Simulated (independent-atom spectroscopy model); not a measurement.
Model calculation of the refractive index n = 1 − δ + i β from Henke atomic scattering factors, independent atoms; the tables cover 30 eV to 30 keV.

The intended calculation: LaZnPO, density 5.691 g/cm³, photon energy 4510.8 eV.

Problem. The run returned δ = 4.777e-06 and β = 3.975e-07. What was wrong with the input?

Solution. The density was typed ten times too small, and δ and β scale with it. The sound input gives δ = 4.777e-05 and β = 3.975e-06. The typed input was:

```yaml
formula: LaZnPO
density: 0.5691   # g/cm3
photon_energy: 4510.8   # eV
```
